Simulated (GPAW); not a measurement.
Runs of GPAW 26.7.0 on W. Symmetry: Im-3m, No. 229, cubic system. Conventional cell: a = 3.165 Å, b = 3.165 Å, c = 3.165 Å, α = 90.00°, β = 90.00°, γ = 90.00°. Around W (site symmetry m-3m) lie 8 W at 2.74 Å. 

```csv
task,level,potentials or basis,spin,cell,smearing,optimizer,fmax,max steps,convergence,band path,gap on the mesh (eV),pressure (GPa),V0 of scaled cells (Å³/atom),relaxed volume (Å³/atom),B0 (GPa)
equation of state,AM05,"PAW data sets generated in the run's folder for this functional, pw",off,as given,fermi-dirac 0.05 eV,-,-,-,-,-,-,-,15.61,-,321
single point,LDA,"the program's PAW data sets (release 1.2.1) made for this functional, pw",off,as given,gaussian 0.05 eV,-,-,-,-,-,none,-9.9,-,-,-
relaxation of cell and atoms,RPBE+D4,"the program's PAW data sets (release 1.2.1) made for this functional, pw",off,relaxed,fermi-dirac 0.05 eV,BFGS,0.02 eV/Å,100,density=1e-05 forces=0.0001,-,none,0.0,-,15.74,-
equation of state,BP86,"PAW data sets generated in the run's folder for this functional, pw",off,as given,fermi-dirac 0.05 eV,-,-,-,-,-,-,-,16.14,-,296
equation of state,revPBE+D3,"the program's PAW data sets (release 1.2.1) made for this functional, pw",off,as given,fermi-dirac 0.05 eV,-,-,-,-,-,-,-,15.56,-,328
relaxation of cell and atoms,revPBE+D3(BJ),"the program's PAW data sets (release 1.2.1) made for this functional, pw",off,relaxed,fermi-dirac 0.05 eV,FIRE,0.01 eV/Å,60,density=1e-05 forces=0.0001,-,none,0.0,-,(b),-
band structure,LDA,"the program's PAW data sets (release 1.2.1) made for this functional, pw","SOC, no magnetisation",as given,fermi-dirac 0.05 eV,-,-,-,-,"GHNGPH,PN",-,-9.9,-,-,-
relaxation of cell and atoms,BLYP+D3(BJ),"PAW data sets generated in the run's folder for this functional, pw",off,relaxed,fermi-dirac 0.05 eV,FIRE,0.02 eV/Å,100,density=1e-05 forces=0.0001,-,none,-0.1,-,(a),-
relaxation of cell and atoms,BLYP+D4,"PAW data sets generated in the run's folder for this functional, pw",off,relaxed,fermi-dirac 0.05 eV,BFGS,0.05 eV/Å,60,density=1e-05 forces=0.0001,-,none,-0.2,-,15.90,-
relaxation of cell and atoms,revPBE+D4,"the program's PAW data sets (release 1.2.1) made for this functional, pw",off,relaxed,fermi-dirac 0.05 eV,FIRE,0.01 eV/Å,100,density=1e-05 forces=0.0001,-,none,-0.1,-,(d),-
single point,RPBE,"the program's PAW data sets (release 1.2.1) made for this functional, pw",off,as given,gaussian 0.05 eV,-,-,-,-,-,none,(c),-,-,-
```

Alike in all rows: k mesh 12 × 12 × 12; cutoff (eV) 600.

Q: Estimate the missing entries.

A: (a) 15.66; (b) 15.63; (c) 10.0; (d) 15.79.

Caveats: the real-space grid changes only in steps as the cell moves (some runs); pairwise dispersion overbinds metals, which lowers pressure and volume (some runs); spin-orbit coupling was added after a scalar SCF, so levels and gaps hold it while energy, forces, pressure and moments don't (some runs); this program's spin-orbit splittings come out too wide for heavy elements (some runs).

A k mesh can miss the band edges, and rows without SOC leave out spin-orbit coupling on W.

A gap of «none» marks a metal or a gap under the smearing width.

Runs at the PBE level aren't shown here.

Run times: 11 timed runs behind this needed 7.7 to 62 s of wall time each (median 21 s), on one thread of Arm Neoverse V2 or Intel Xeon Platinum 8488C (Sapphire Rapids). Among them: LDA single point, 7.7 s; LDA band structure, 14 s; BLYP+D4 cell relaxation, 15 s; revPBE+D3 equation of state, 50 s; AM05 equation of state, 53 s; revPBE+D3(BJ) cell relaxation, 62 s. The times give a sense of scale, and aren't a controlled comparison. The hosts were shared with other jobs, which can slow a run.
